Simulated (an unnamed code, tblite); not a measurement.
# K₂PdBr₄ with GFN1-xTB from a Python script

These are simulated results from tblite 0.8.0, not measurements. The cell began as a measured structure and was relaxed with r2SCAN in plane waves (unnamed code). All runs are without spin polarisation.

The symmetry is P4/mmm (No. 123, tetragonal); a = 7.444 Å, c = 4.304 Å in the conventional setting, 34.07 Å³ an atom. Around K lie 8 Br at 3.40 Å; around Pd lie 4 Br at 2.46 Å; around Br lie 1 Pd at 2.46 Å and 4 K at 3.40 Å.

tblite solves periodic systems at the zone centre alone, so the script builds a cluster of 2×2×2 conventional cells (56 atoms), which folds in a coarse mesh of k points.

Input script:

```python
import json
from ase import Atoms
from ase.build import make_supercell
from ase.units import Bohr, GPa, Hartree
from tblite.interface import Calculator

atoms = Atoms(['K', 'K', 'Pd', 'Br', 'Br', 'Br', 'Br'],
              cell=[[7.44388778, 0.0, 0.0], [0.0, 7.44388778, 0.0], [0.0, 0.0, 4.30360928]],
              scaled_positions=[[0.5, 0.0, 0.5], [0.0, 0.5, 0.5], [0.0, 0.0, 0.0], [0.233596461, 0.233596461, 0.0], [0.766403539, 0.233596461, 0.0], [0.766403539, 0.766403539, 0.0], [0.233596461, 0.766403539, 0.0]],
              pbc=True)
cluster = make_supercell(atoms, [[2, 0, 0], [0, 2, 0], [0, 0, 2]])
calc = Calculator('GFN1-xTB', cluster.numbers, cluster.positions / Bohr, lattice=cluster.cell[:] / Bohr, periodic=cluster.pbc)
calc.set('temperature', 0.02 / Hartree)
calc.set('max-iter', 150)
res = calc.singlepoint()
levels = res.get('orbital-energies') * Hartree
nv = round(res.get('orbital-occupations').sum() / 2)
cells = len(cluster) // len(atoms)
out = {'energy_per_cell': res.get('energy') * Hartree / cells, 'homo': levels[nv - 1], 'lumo': levels[nv],
       'stress': (-res.get('virial') * Hartree / cluster.get_volume() / GPa).tolist(), 'charges': res.get('charges')[:len(atoms)].tolist(), 'electrons': 2 * nv / cells}
json.dump(out, open('results.json', 'w'))
for key, value in out.items():
    print(key, value)
```

Command: `python run.py`.

Output:

```
------------------------------------------------------------
  cycle        total energy    energy error   density error
------------------------------------------------------------
      1     -168.0300155806  -1.6782988E+02   5.8068850E-01
      2     -166.4012627318   1.6287528E+00   3.6321327E-01
      3      72.73994079637   2.3914120E+02   1.0398313E+00
      4     -168.1630830988  -2.4090302E+02   7.2115734E-02
      5     -168.1006530730   6.2430026E-02   3.9196725E-02
      6     -168.3627866526  -2.6213358E-01   1.8068246E-02
      7     -168.4172437408  -5.4457088E-02   2.8338471E-03
      8     -168.4175693671  -3.2562632E-04   1.5293641E-03
      9     -168.4160911476   1.4782196E-03   2.7023834E-03
     10     -168.4175080945  -1.4169469E-03   9.4995304E-04
     11     -168.4176775365  -1.6944201E-04   3.0446094E-04
     12     -168.4176959344  -1.8397909E-05   1.9049193E-05
     13     -168.4176959986  -6.4201998E-08   4.1609346E-06
------------------------------------------------------------

energy_per_cell -572.85986739414
homo -0.01802294081029354
lumo 1.247942519684294
stress [[-0.532581656057774, 3.7109144850965186e-05, -4.791096809397059e-05], [3.7109144850995415e-05, -0.5325816560578472, -4.791096807026454e-05], [-4.7910968093969335e-05, -4.791096807025604e-05, -0.5707317841314151]]
charges [0.5011392637443234, 0.501139263744294, -0.07603286143881216, -0.23149147188237923, -0.23154551975550108, -0.23159961928483894, -0.23154551975527438]
electrons 40.0
```

The cycle table is in hartree for the whole cluster, and the lines after it are in eV (the energy for one cell). The printed stress is in GPa and positive in compression, and the pressure is its mean diagonal.

GFN1-xTB gives a gap of 1.27 eV. On the same cell, plane-wave PBE (unnamed code, 4×4×6 k points and the special points) gives a gap of 1.16 eV and r2SCAN a gap of 1.43 eV; on shared hosts these took about 14 and 33 core-seconds on the 7-atom cell. Semilocal gaps usually lie below measured ones. xTB was fitted to molecules, so gaps, charges and pressures of solids can be far off, and the gap also depends on the size of the cluster.

The same script was run on cells scaled at fixed shape and fractional coordinates:

```
volume (Å³/atom)  energy (meV/atom)  pressure (GPa, positive in compression)  gap (eV)
           29.98               33.7                                     3.73      1.56
           32.02                3.4                                     1.19      1.40
           34.07                0.0                                    -0.55      1.27
           36.11               15.1                                    -1.75      1.14
           38.16               43.0                                    -2.59      1.03
```

A Birch-Murnaghan fit puts the minimum at 33.34 Å³/atom, 2.1 % below the given cell, with a bulk modulus of 26.8 GPa at fixed shape.

xTB was fitted mostly to molecules, and a small cluster samples few k points, so gaps, pressures and kinks along a curve can be far from a solid's.

Spin-orbit coupling is left out.
